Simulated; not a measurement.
Input and command of a calculation (plane waves; scalar-relativistic PAW potentials unless the input names others):

```yaml
crystal:
  lattice:
    - [3.2410431084, 0.0, 0.0]
    - [-1.6205215542, 2.8068256667, 0.0]
    - [0.0, 0.0, 3.1952266614]
  atoms:
    - { symbol: Mo, position: [0.0, 0.0, 0.0] }
    - { symbol: P, position: [0.3333333333, 0.6666666667, 0.5] }
basis:
  ecutwfc: 420
kpoints:
  mp_grid: { grid: [18, 18, 14] }
hamiltonian:
  xc: pbesol
scf:
  occupations: { method: gaussian, width: 0.1 }
  max_iter: 3
output:
  forces: true
  eigenvalues: true
  stress: true
relax:
  adjacent_minimum: "off"
  f_tol: 0.005
  max_steps: 50
  cell: { stress_tol: 0.05 }
```

```bash
dft run input.yaml --threads 1 --pin off --max-ram 2560MiB --backend cpu --events-out ev --progress --plain --runs-dir out
```

Abridged log:
```
The last accepted step is kept in <dir> (removed where the run ends without a failure and the disk answers)
Pseudopotentials: kind: paw
Pseudopotential: Mo, paw, valence charge 14, recommended cutoff 420 eV (normal)
Pseudopotential: P, paw, valence charge 5, recommended cutoff 420 eV (normal)
Functional definition: PBEsol
Crystal: 2 atoms, lattice volume = 29.067 Å³
Basis set: ecut = 420 eV, 575 PW (Γ), exchange–correlation on 48×48×48 points (8 copies of the dense FFT grid, shifted against one another)
Bands: 14, of which v1, the nominal top of the filled ones, is band 10 counted from 1 (9 counted from 0)
Symmetry: 12 space group operations
Space group: P-6m2 (ITA 187), of the structure as read, at distance tolerance 3.1e-5 Å
k-points: 296 of 4536 (time reversal used)
Initial density: superposition of atomic densities (neutral atoms: chi_scale 0, normalization atom), corrected by the library's trained network
Initial wavefunctions: pseudopotential atomic-orbital guess
Functional: x = pbesol(κ = 0.804, μ = 0.12345679), c = pbesol(β = 0.046)
SCF iter   1: F=—  HF=-5639.022136 eV  |F-HF|=—  |Δ(HF+E_count)|=         —  Δρ=7.50e-3  dr2=7.17e-3  ethr=1.77e-3  ⟨swp⟩=4.0  Hψ=46060  notcnv=0
SCF iter   2: F=—  HF=-5639.022063 eV  |F-HF|=—  |Δ(HF+E_count)|=   7.23e-5  Δρ=4.26e-3  dr2=2.46e-3  ethr=3.77e-5  ⟨swp⟩=3.0  Hψ=22829  notcnv=0
SCF iter   3: F=—  HF=-5639.022053 eV  |F-HF|=—  |Δ(HF+E_count)|=   1.03e-5  Δρ=1.71e-4  dr2=3.98e-6  ethr=1.29e-5  ⟨swp⟩=3.0  Hψ=23737  notcnv=0
```

Question: What is wrong with this input?

Answer: The fault is too few SCF iterations (scf.max_iter: not typed → 3, the first being the value of the sound run). Setting it back cures it. The log, from which this was withheld above, says: «Error: did not converge after 3 iterations: dr2 = 3.98e-6 (threshold 1.00e-7), under the density mixer `msr1`, which `scf.mixing.algorithm: auto` chose by the deck's other keys (type `scf.mixing.algorithm: msr1` to keep it); raise `scf.max_iter`, which need not help a stalled SCF, or adjust the mixing (`scf.mixing`) or, under a smearing, its width (`scf.occupations.width` …» The run stopped without converging. A reference run from the same start on usual settings converged, and the end of its own relaxation has pressure 0.00 GPa, largest force 0.000 eV/Å, no gap on the mesh.

The run took 12 s on 1 thread of Arm Neoverse V1, with other jobs on the host, peak memory 0.4 GiB.